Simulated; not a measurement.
Bicrystals of relaxed bulk Au (Fm-3m, 17.97 Å³/atom, gap on the mesh 0.00 eV): one grain is mirrored in the boundary plane and shifted (fractions of the plane's cell), where said the two species change places in it, close atoms are joined, tilt boundaries are opened by 0.15 Å, then atoms and the cell's height are relaxed. Energies are the mean of the cell's two boundaries over the bulk on a matched mesh; other shifts may lie lower.

Theory: DFT PBE, scalar-relativistic, plane waves, PAW.

Cutoff 420 eV, Gaussian smearing of 0.10 eV, energies at zero smearing, symmetry of each start kept, no spin polarisation.

```json
{"start": "Σ3 (111), mirror on a plane, shift [0, 0]", "atoms": "12", "k mesh": "15×15×2", "boundary energy (mJ/m²)": "18", "excess width (Å)": "0.09", "gap on the mesh (eV)": "0"}
{"start": "Σ3 (111), mirror on the next plane, shift [0, 0]", "atoms": "11", "k mesh": "15×15×2", "boundary energy (mJ/m²)": "157", "excess width (Å)": "0.23", "gap on the mesh (eV)": "0"}
```

Spin-orbit coupling is left out, which matters for the bands of heavy elements.

Small energy differences in metals hang on the k mesh (about 10 mJ/m² or 1 to 2 meV/atom on the mesh of the relaxation).

Time and hardware: 3 timed runs behind this (PBE cell relaxation) needed 3.6 s to 15 min of wall time each, on 2 to 4 threads of Arm Neoverse V1 or Intel Xeon Platinum 8259CL (Skylake/Cascade Lake). The hosts were shared, so the times are rough. The program was a development build.
